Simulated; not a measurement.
# LuAs (Fm-3m): convergence with smearing width

Aim: find how far smearing width must go before the results for LuAs settle, at PBE. This setting moves, with any that are tied to it; all else stays.

Program: an electronic-structure code. These are calculated values, not measurements. Logs are shortened: lines on timing, memory, paths and dates and some standing lists are left out, and cuts for length are marked.

### 1 The crystal as given

The structure is cubic, space group Fm-3m (No. 225). The conventional cell has a = 5.676 Å, b = 5.676 Å, c = 5.676 Å, α = 90.00°, β = 90.00°, γ = 90.00°. Lu (site symmetry m-3m) has 6 As at 2.84 Å as nearest neighbours. As (site symmetry m-3m) is surrounded by 6 Lu at 2.84 Å.

The cell is a database's computed one.

### 2 With smearing width 0.3 eV

Contents of input.yaml:

```yaml
crystal:
  lattice:
    - [0.0, 2.838190747, 2.838190747]
    - [2.838190747, 0.0, 2.838190747]
    - [2.838190747, 2.838190747, 0.0]
  atoms:
    - { symbol: Lu, position: [0.5, 0.5, 0.5] }
    - { symbol: As, position: [0.0, 0.0, 0.0] }
hamiltonian:
  xc: pbe
  pseudopotentials: { kind: paw }
kpoints:
  mp_grid: { grid: [7, 7, 7] }
scf:
  occupations: { method: gaussian, width: 0.3 }
output:
  forces: true
  stress: true
  eigenvalues: true
```

Potentials or basis: built-in PAW.

Launch:

```bash
$ dft run input.yaml --threads 2 --pin off --max-ram 5632MiB --backend cpu --events-out ev --progress --plain --runs-dir out
```

What it wrote:

```text
Warning: RAYON_NUM_THREADS=2 ignored (pool sized by the plan → 2); use --threads N
Engine: dft, aarch64-unknown-linux-gnu
Pseudopotentials: kind: paw
Pseudopotential: Lu, paw, valence charge 25, recommended cutoff 420 eV (normal), Lu.paw
Pseudopotential: As, paw, valence charge 15, recommended cutoff 420 eV (normal), As.paw
Functional definition: PBE
  parameter kappa = 0.804
  parameter beta = 0.06672455060314922
  exchange = pbe_x(kappa = kappa, mu = beta*pi^2/3)
  correlation = pbe_c(beta = beta)
Crystal: 2 atoms, lattice volume = 45.725 Å³
Basis set: ecut = 420 eV, 893 PW (Γ), exchange–correlation on 54×54×54 points (8 copies of the dense FFT grid, shifted against one another)
Bands: 24, of which v1, the nominal top of the filled ones, is band 20 counted from 1 (19 counted from 0)
Symmetry: 48 space group operations
Space group: Fm-3m (ITA 225), of the structure as read, at distance tolerance 3.6e-5 Å
k-points: 20 of 343
Non-local potential: Lu, projectors of the file, l = 0: 3, l = 1: 2, l = 2: 2, l = 3: 3
Non-local potential: As, projectors of the file, l = 0: 2, l = 1: 2, l = 2: 3, l = 3: 1
PAW form: soft (Blöchl's): semilocal exchange-correlation on the pseudo side does not see the compensation charge
PAW one-centre angular grid: Lu, 590 points (default); XC on 64 Gauss nodes
PAW one-centre angular grid: As, 590 points (default); XC on 64 Gauss nodes
Initial density: superposition of atomic densities (neutral atoms: chi_scale 0, normalization atom), corrected by the library's trained network
Initial wavefunctions: pseudopotential atomic-orbital guess
Functional: x = pbe(κ = 0.804, μ = 0.2195149727645171), c = pbe(β = 0.06672455060314922)
SCF iter   1: F=—  HF=-19591.436806 eV  |F-HF|=—  |Δ(HF+E_count)|=         —  Δρ=8.29e-4  dr2=4.74e-4  ethr=1.77e-3  ⟨swp⟩=5.2  Hψ=2181  notcnv=0
preconditioner: auto → none  [insulator: Δε(μ)=0.333 eV  Ē_g=12.969 eV  σ=0.300 eV  W_gap=0.56  n_scr=14 (ndim 8)  ℏωp=29.1 eV  f_vac=0.000  D(μ)=0.23/eV (n_scr^D=0)  ε∞_Penn≈6.0]
SCF iter   2: F=—  HF=-19591.434836 eV  |F-HF|=—  |Δ(HF+E_count)|=   1.97e-3  Δρ=4.21e-4  dr2=5.81e-5  ethr=1.18e-6  ⟨swp⟩=3.1  Hψ=1484  notcnv=0
SCF iter   3: F=—  HF=-19591.434828 eV  |F-HF|=—  |Δ(HF+E_count)|=   8.26e-6  Δρ=2.34e-4  dr2=1.01e-5  ethr=1.45e-7  ⟨swp⟩=2.7  Hψ=1119  notcnv=0
SCF iter   4: F=—  HF=-19591.434841 eV  |F-HF|=—  |Δ(HF+E_count)|=   1.33e-5  Δρ=1.16e-4  dr2=2.92e-6  ethr=2.52e-8  ⟨swp⟩=3.0  Hψ=1179  notcnv=0
SCF iter   5: F=—  HF=-19591.434842 eV  |F-HF|=—  |Δ(HF+E_count)|=   1.28e-6  Δρ=2.41e-5  dr2=1.08e-7  ethr=7.29e-9  ⟨swp⟩=2.2  Hψ=902  notcnv=0
SCF iter   6: F=-19591.434842 eV  HF=-19591.434842 eV  |F-HF|=6.34e-9  |Δ(HF+E_count)|=   1.71e-7  Δρ=3.67e-6  dr2=2.98e-9  ethr=2.50e-10  ⟨swp⟩=8.1  Hψ=2870  notcnv=0
SCF 1 converged in 6 iterations: F = -19591.434842 eV  dr2 = 2.98e-9
SCF converged after 6 iterations
Free energy (F): -19591.434842 eV
Harris-Foulkes:  -19591.434842 eV  (|F-HF|=6.34e-9)
Internal energy: -19591.424405 eV  (E = F + TS)
E sigma→0 (E₀):  -19591.429624 eV
Entropy (-TS):   -0.010437 eV (-5.219 meV/atom)
Fermi energy:    13.445323 eV
--- Per-component energies (eV) ---
  E_band       = -180.306023
  E_kinetic    = 523.799496
  E_local      = -8209.792018  (includes V_loc(G=0)·N_el)
  E_nonlocal   = -95.308039
  E_hartree    = 3677.679581
  E_xc         = -299.207196
  E_vxc        = -340.009334  (∫ρ·V_xc dr)
  E_paw        = -9208.892853  (= ΣΔE_a)
  E_vpaw       = 585.643104  (= ΣTr[D̂ρ^β])
  E_aug_tail   = 0.000036  (compensation charges beyond the density's cutoff)
  E_ewald      = -5979.703412
  E_smearing   = -0.010437  (= −TS)
  E_closure    = 0.000000  (closes the sum)
  Σ components = -19591.434842   (vs F -19591.434842, Δ=0.00e0)
--- Forces (eV/Å), atoms counted from 1 ---
  atom   1  Lu     0.00000000    -0.00000000     0.00000000
  atom   2  As    -0.00000000     0.00000000     0.00000000
  max |Σ_I F_I| component: 1.37e-28 eV/Å
--- Stress (GPa, compression-positive) ---
        0.877675      -0.000000       0.000000
       -0.000000       0.877675       0.000000
       -0.000000       0.000000       0.877675
  P = ⅓ Tr σ = 0.8777 GPa (8.777 kbar)
--- Band table (eV; the first three rows and the last of 20) ---
  k-point 0: bands = ["-42.5534", "-21.0366", "-21.0366", "-21.0205", "-21.0205", "-21.0205", "-13.2054", "-13.2054", "-13.2054", "1.9248", "8.6284", "8.6284", "8.6284", "8.6644", "8.7095", "8.7095", "8.7095", "14.1353", "14.1353", "14.1353", "15.0389", "15.0389", "15.0389", "15.9312"]
  k-point 1: bands = ["-42.5527", "-21.0370", "-21.0370", "-21.0205", "-21.0204", "-21.0204", "-13.2316", "-13.2067", "-13.2067", "2.1751", "8.6212", "8.6386", "8.6386", "8.6682", "8.7034", "8.7034", "8.7098", "12.3136", "13.1259", "13.1259", "15.4368", "15.4573", "15.4573", "17.2362"]
  k-point 2: bands = ["-42.5512", "-21.0379", "-21.0379", "-21.0204", "-21.0199", "-21.0199", "-13.2895", "-13.2098", "-13.2098", "2.8291", "8.6014", "8.6651", "8.6651", "8.6770", "8.6909", "8.6909", "8.7104", "10.1913", "12.0536", "12.0536", "15.8081", "16.3499", "16.3499", "19.3862"]
  k-point 19: bands = ["-42.5488", "-21.0376", "-21.0362", "-21.0202", "-21.0197", "-21.0187", "-13.2897", "-13.2854", "-13.2421", "3.5135", "8.6462", "8.6721", "8.6763", "8.6883", "8.6926", "8.6959", "8.7096", "10.2253", "10.6150", "11.4097", "15.7876", "17.1110", "17.4189", "18.5535"]
```

Run time: 0.91 s. Hardware: 2 threads of Arm Neoverse V1, shared host; peak memory 0.31 GiB.

What came out:

```
Free energy            : -19591.4348 eV
Pressure               : 0.9 GPa
Band gap on the k mesh : none (metal or under the smearing width)
```

### 3 With smearing width 0.2 eV

Edit input.yaml of step 2 so:

```diff
@@ -14,3 +14,3 @@
 scf:
-  occupations: { method: gaussian, width: 0.3 }
+  occupations: { method: gaussian, width: 0.2 }
 output:
```

Potentials or basis: built-in PAW.

Launch:

```bash
$ dft run input.yaml --threads 2 --pin off --max-ram 5632MiB --backend cpu --events-out ev --progress --plain --runs-dir out
```

It took 0.9 s on 2 threads of Arm Neoverse V1, shared host; peak memory 0.31 GiB.

What came out:

```yaml
Free_energy: -19591.4320 eV
Pressure: 0.9 GPa
Band_gap_on_the_k_mesh: none (metal or under the smearing width)
```

### 4 With smearing width 0.15 eV

Edit input.yaml of step 3 so:

```diff
@@ -14,3 +14,3 @@
 scf:
-  occupations: { method: gaussian, width: 0.2 }
+  occupations: { method: gaussian, width: 0.15 }
 output:
```

Launch:

```bash
$ dft run input.yaml --threads 2 --pin off --max-ram 5632MiB --backend cpu --events-out ev --progress --plain --runs-dir out
```

Wall time 0.9 s (2 threads of Arm Neoverse V1, shared host); peak memory 0.31 GiB.

What came out:

```yaml
Free_energy: -19591.4310 eV
Pressure: 0.9 GPa
Band_gap_on_the_k_mesh: none (metal or under the smearing width)
```

### 5 With smearing width 0.1 eV

Edit input.yaml of step 4 so:

```diff
@@ -14,3 +14,3 @@
 scf:
-  occupations: { method: gaussian, width: 0.15 }
+  occupations: { method: gaussian, width: 0.1 }
 output:
```

Launch:

```bash
$ dft run input.yaml --threads 2 --pin off --max-ram 5632MiB --backend cpu --events-out ev --progress --plain --runs-dir out
```

Run time: 0.9 s. Hardware: 2 threads of Arm Neoverse V1, shared host; peak memory 0.31 GiB.

Results:

| Quantity | Value |
| --- | --- |
| Free energy | -19591.4301 eV |
| Pressure | 0.9 GPa |
| Band gap on the k mesh | none (metal or under the smearing width) |

### 6 With smearing width 0.05 eV

Edit input.yaml of step 5 so:

```diff
@@ -14,3 +14,3 @@
 scf:
-  occupations: { method: gaussian, width: 0.1 }
+  occupations: { method: gaussian, width: 0.05 }
 output:
```

Potentials or basis: built-in PAW.

Launch:

```bash
$ dft run input.yaml --threads 2 --pin off --max-ram 5632MiB --backend cpu --events-out ev --progress --plain --runs-dir out
```

It took 0.9 s on 2 threads of Arm Neoverse V1, shared host; peak memory 0.31 GiB.

The run converged. Its results:

```yaml
Free_energy: -19591.4293 eV
Pressure: 0.9 GPa
Band_gap_on_the_k_mesh: none (metal or under the smearing width)
```

### 7 With smearing width 0.025 eV

Edit input.yaml of step 6 so:

```diff
@@ -14,3 +14,3 @@
 scf:
-  occupations: { method: gaussian, width: 0.05 }
+  occupations: { method: gaussian, width: 0.025 }
 output:
```

Launch:

```bash
$ dft run input.yaml --threads 2 --pin off --max-ram 5632MiB --backend cpu --events-out ev --progress --plain --runs-dir out
```

Run time: 0.95 s. Hardware: 2 threads of Arm Neoverse V1, shared host; peak memory 0.31 GiB.

Results (log left out):

* Free energy: -19591.4289 eV
* Pressure: 0.9 GPa
* Band gap on the k mesh: none (metal or under the smearing width)

### 8 With smearing width 0.01 eV

Edit input.yaml of step 7 so:

```diff
@@ -14,3 +14,3 @@
 scf:
-  occupations: { method: gaussian, width: 0.025 }
+  occupations: { method: gaussian, width: 0.01 }
 output:
```

Launch:

```bash
$ dft run input.yaml --threads 2 --pin off --max-ram 5632MiB --backend cpu --events-out ev --progress --plain --runs-dir out
```

Wall time 0.92 s (2 threads of Arm Neoverse V1, shared host); peak memory 0.31 GiB.

Results (log left out):

```yaml
Free_energy: -19591.4287 eV
Pressure: 0.9 GPa
Band_gap_on_the_k_mesh: none (metal or under the smearing width)
```

### 9 With smearing width 0.005 eV

Edit input.yaml of step 8 so:

```diff
@@ -14,3 +14,3 @@
 scf:
-  occupations: { method: gaussian, width: 0.01 }
+  occupations: { method: gaussian, width: 0.005 }
 output:
```

Potentials or basis: built-in PAW.

Launch:

```bash
$ dft run input.yaml --threads 2 --pin off --max-ram 5632MiB --backend cpu --events-out ev --progress --plain --runs-dir out
```

Wall time 0.92 s (2 threads of Arm Neoverse V1, shared host); peak memory 0.31 GiB.

The run converged. Its results:

```
Free energy            : -19591.4286 eV
Pressure               : 0.9 GPa
Band gap on the k mesh : none (metal or under the smearing width)
```

### 10 Summary

| smearing width | energy less the tightest run, at zero smearing (meV/atom) | pressure (GPa) | SCF cycles | CPU time (s) | peak memory (GiB) |
| --- | --- | --- | --- | --- | --- |
| 0.3 eV | -0.52 | 0.88 | 6 | 1.6 | 0.31 |
| 0.2 eV | -0.54 | 0.91 | 6 | 1.6 | 0.31 |
| 0.15 eV | -0.51 | 0.92 | 6 | 1.6 | 0.31 |
| 0.1 eV | -0.37 | 0.92 | 6 | 1.6 | 0.31 |
| 0.05 eV | -0.18 | 0.92 | 6 | 1.6 | 0.31 |
| 0.025 eV | -0.08 | 0.92 | 6 | 1.7 | 0.31 |
| 0.01 eV | -0.02 | 0.92 | 6 | 1.7 | 0.31 |
| 0.005 eV | 0.00 | 0.92 | 6 | 1.7 | 0.31 |

Against the tightest run, the energy stays within 1 meV/atom from 0.3 eV on; the pressure stays within 0.1 GPa from 0.3 eV on. Narrower smearing needs a denser k mesh, so at a fixed mesh the narrowest width isn't the most accurate. The tightest run that finished is the yardstick and may itself not be fully converged.
